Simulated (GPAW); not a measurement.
Input of a GPAW 26.7.0 run:

File run.py:

```python
import spglib
from ase import Atoms
from ase.eos import EquationOfState
from ase.io import Trajectory, read
from ase.units import GPa
from gpaw import GPAW, PW

atoms = read('Ag.cif')
cell, positions, numbers = spglib.find_primitive(
    (atoms.cell[:], atoms.get_scaled_positions(), atoms.numbers), symprec=1e-4)
atoms = Atoms(numbers, cell=cell, scaled_positions=positions, pbc=True)

traj = Trajectory('eos.traj', 'w')
volumes, energies = [], []
for x in [0.94, 0.96, 0.98, 1.0, 1.02, 1.04, 1.06]:
    a = atoms.copy()
    a.set_cell(atoms.cell * x**(1 / 3), scale_atoms=True)
    calc = GPAW(mode=PW(600),
                xc='MGGA_X_RSCAN+MGGA_C_RSCAN',
                kpts={'size': (11, 11, 11), 'gamma': True},
                occupations={'name': 'fermi-dirac', 'width': 0.05},
                nbands=18,
                convergence={'density': 1e-05, 'energy': 1e-05},
                maxiter=150,
                txt=f'eos-{x:.2f}.txt')
    a.calc = calc
    energies.append(a.get_potential_energy(force_consistent=True))
    volumes.append(a.get_volume())
    p = -a.get_stress()[:3].mean() / GPa
    calc.write(f'eos-{x:.2f}.gpw')
    traj.write(a)
    print(f'{x:.2f} {volumes[-1]:10.4f} A^3 {energies[-1]:14.6f} eV {p:9.3f} GPa', flush=True)

v0, e0, B = EquationOfState(volumes, energies, eos='birchmurnaghan').fit()
print(f'V0 = {v0:.4f} A^3, E0 = {e0:.6f} eV, B0 = {B / GPa:.2f} GPa')
```

File Ag.cif:

```cif
data_Ag
_cell_length_a 4.08550000
_cell_length_b 4.08550000
_cell_length_c 4.08550000
_cell_angle_alpha 90.00000000
_cell_angle_beta 90.00000000
_cell_angle_gamma 90.00000000
_space_group_name_H-M_alt 'Fm-3m'
_space_group_name_Hall '-F 4 2 3'
_space_group_IT_number 225
loop_
_space_group_symop_operation_xyz
'x,y,z'
'-x,-y,-z'
'-y,x,z'
'y,-x,-z'
'-x,-y,z'
'x,y,-z'
'y,-x,z'
'-y,x,-z'
'x,-y,-z'
'-x,y,z'
'-y,-x,-z'
'y,x,z'
'-x,y,-z'
'x,-y,z'
'y,x,-z'
'-y,-x,z'
'z,x,y'
'-z,-x,-y'
'z,-y,x'
'-z,y,-x'
'z,-x,-y'
'-z,x,y'
'z,y,-x'
'-z,-y,x'
'-z,x,-y'
'z,-x,y'
'-z,-y,-x'
'z,y,x'
'-z,-x,y'
'z,x,-y'
'-z,y,x'
'z,-y,-x'
'y,z,x'
'-y,-z,-x'
'x,z,-y'
'-x,-z,y'
'-y,z,-x'
'y,-z,x'
'-x,z,y'
'x,-z,-y'
'-y,-z,x'
'y,z,-x'
'-x,-z,-y'
'x,z,y'
'y,-z,-x'
'-y,z,x'
'x,-z,y'
'-x,z,-y'
'x,y+1/2,z+1/2'
'-x,-y+1/2,-z+1/2'
'-y,x+1/2,z+1/2'
'y,-x+1/2,-z+1/2'
'-x,-y+1/2,z+1/2'
'x,y+1/2,-z+1/2'
'y,-x+1/2,z+1/2'
'-y,x+1/2,-z+1/2'
'x,-y+1/2,-z+1/2'
'-x,y+1/2,z+1/2'
'-y,-x+1/2,-z+1/2'
'y,x+1/2,z+1/2'
[... 40 lines left out ...]
'-x+1/2,-y,z+1/2'
'x+1/2,y,-z+1/2'
'y+1/2,-x,z+1/2'
'-y+1/2,x,-z+1/2'
'x+1/2,-y,-z+1/2'
'-x+1/2,y,z+1/2'
'-y+1/2,-x,-z+1/2'
'y+1/2,x,z+1/2'
'-x+1/2,y,-z+1/2'
'x+1/2,-y,z+1/2'
'y+1/2,x,-z+1/2'
'-y+1/2,-x,z+1/2'
'z+1/2,x,y+1/2'
'-z+1/2,-x,-y+1/2'
'z+1/2,-y,x+1/2'
'-z+1/2,y,-x+1/2'
'z+1/2,-x,-y+1/2'
'-z+1/2,x,y+1/2'
'z+1/2,y,-x+1/2'
'-z+1/2,-y,x+1/2'
'-z+1/2,x,-y+1/2'
'z+1/2,-x,y+1/2'
'-z+1/2,-y,-x+1/2'
'z+1/2,y,x+1/2'
'-z+1/2,-x,y+1/2'
'z+1/2,x,-y+1/2'
'-z+1/2,y,x+1/2'
'z+1/2,-y,-x+1/2'
'y+1/2,z,x+1/2'
'-y+1/2,-z,-x+1/2'
'x+1/2,z,-y+1/2'
'-x+1/2,-z,y+1/2'
'-y+1/2,z,-x+1/2'
'y+1/2,-z,x+1/2'
'-x+1/2,z,y+1/2'
'x+1/2,-z,-y+1/2'
'-y+1/2,-z,x+1/2'
'y+1/2,z,-x+1/2'
'-x+1/2,-z,-y+1/2'
'x+1/2,z,y+1/2'
'y+1/2,-z,-x+1/2'
'-y+1/2,z,x+1/2'
'x+1/2,-z,y+1/2'
'-x+1/2,z,-y+1/2'
'x+1/2,y+1/2,z'
'-x+1/2,-y+1/2,-z'
'-y+1/2,x+1/2,z'
'y+1/2,-x+1/2,-z'
'-x+1/2,-y+1/2,z'
'x+1/2,y+1/2,-z'
'y+1/2,-x+1/2,z'
'-y+1/2,x+1/2,-z'
'x+1/2,-y+1/2,-z'
'-x+1/2,y+1/2,z'
'-y+1/2,-x+1/2,-z'
'y+1/2,x+1/2,z'
'-x+1/2,y+1/2,-z'
'x+1/2,-y+1/2,z'
'y+1/2,x+1/2,-z'
'-y+1/2,-x+1/2,z'
'z+1/2,x+1/2,y'
'-z+1/2,-x+1/2,-y'
'z+1/2,-y+1/2,x'
'-z+1/2,y+1/2,-x'
'z+1/2,-x+1/2,-y'
'-z+1/2,x+1/2,y'
'z+1/2,y+1/2,-x'
'-z+1/2,-y+1/2,x'
'-z+1/2,x+1/2,-y'
'z+1/2,-x+1/2,y'
'-z+1/2,-y+1/2,-x'
'z+1/2,y+1/2,x'
'-z+1/2,-x+1/2,y'
'z+1/2,x+1/2,-y'
'-z+1/2,y+1/2,x'
'z+1/2,-y+1/2,-x'
'y+1/2,z+1/2,x'
'-y+1/2,-z+1/2,-x'
'x+1/2,z+1/2,-y'
'-x+1/2,-z+1/2,y'
'-y+1/2,z+1/2,-x'
'y+1/2,-z+1/2,x'
'-x+1/2,z+1/2,y'
'x+1/2,-z+1/2,-y'
'-y+1/2,-z+1/2,x'
'y+1/2,z+1/2,-x'
'-x+1/2,-z+1/2,-y'
'x+1/2,z+1/2,y'
'y+1/2,-z+1/2,-x'
'-y+1/2,z+1/2,x'
'x+1/2,-z+1/2,y'
'-x+1/2,z+1/2,-y'
loop_
_atom_site_label
_atom_site_type_symbol
_atom_site_symmetry_multiplicity
_atom_site_Wyckoff_symbol
_atom_site_fract_x
_atom_site_fract_y
_atom_site_fract_z
_atom_site_occupancy
Ag1 Ag 4 a 0.0000000000 0.0000000000 0.0000000000 1
```

Potentials or basis: GPAW PAW data sets (gpaw-data 1.2.1), pw.

Run with:

```bash
$ OMP_NUM_THREADS=1 python run.py
```

Predict the bulk modulus.

103 GPa (rough).

What does it give for the equilibrium volume?

17.25 Å³/atom (rough: see the caveat).

Energy against volume, from the lowest point:
```tsv
volume (Å³/atom)	energy (meV/atom)
16.025	33.63
16.366	16.36
16.707	5.71
17.048	0.49
17.389	0.00
17.730	3.60
18.071	10.76
```

Caveat: the PAW data sets were made with another functional, which shifts forces and pressure a little.

Cost: the rSCAN equation of state behind this took 5.6 min of wall time on one thread of Arm Neoverse V2. The host was shared with other jobs.
